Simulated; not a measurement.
Computed with DFT, PBE, PAW with the program's default frozen-core files, scalar-relativistic.

Each compound is held at the geometry listed; prototypes and MP cells needn't be known phases (conventional cell, sites, settings):

KFeF3: Pm-3m, a = 4.12 Å, b = 4.12 Å, c = 4.12 Å, α = 90.00°, β = 90.00°, γ = 90.00°; K 1b (0.500 0.500 0.500), Fe 1a (0.000 0.000 0.000), F 3d (0.500 0.000 0.000); COD 2106894, reported; 8×8×8 k mesh, smearing 0.05 eV, cell moment 4.0 μB from parallel starts
KNiF3: Pm-3m, a = 4.00 Å, b = 4.00 Å, c = 4.00 Å, α = 90.00°, β = 90.00°, γ = 90.00°; K 1a (0.000 0.000 0.000), Ni 1b (0.500 0.500 0.500), F 3c (0.500 0.500 0.000); COD 5910032, reported, may be off; 7×7×7 k mesh, smearing 0.05 eV, cell moment 2.0 μB from parallel starts
K3IO: Pm-3m, a = 5.28 Å, b = 5.28 Å, c = 5.28 Å, α = 90.00°, β = 90.00°, γ = 90.00°; K 3d (0.500 0.000 0.000), I 1b (0.500 0.500 0.500), O 1a (0.000 0.000 0.000); COD 8103885, reported; 5×5×5 k mesh, smearing 0.02 eV, no spin
KMgF3: Pm-3m, a = 3.99 Å, b = 3.99 Å, c = 3.99 Å, α = 90.00°, β = 90.00°, γ = 90.00°; K 1b (0.500 0.500 0.500), Mg 1a (0.000 0.000 0.000), F 3d (0.500 0.000 0.000); COD 9006363, reported; 6×6×6 k mesh, smearing 0.03 eV, no spin

Semilocal functionals give too small gaps and can close them; gaps under 0.4 eV may also close off the mesh.

Spin–orbit coupling is left out, though it moves levels of the heavy atoms by tenths of an eV or more.

Task: Order by the Bader charge on K, lowest value first.
A. KNiF3 (Pm-3m)
B. KMgF3 (Pm-3m)
C. K3IO (Pm-3m)
D. KFeF3 (Pm-3m)

Result: C (+0.76 e), B (+0.87 e), A (+0.88 e), D (+0.89 e).

Timing: 4 timed runs behind this (inputs of 5 atoms) needed 14 to 69 s of wall time each, on 2 threads (processor not recorded). The program was a development build.
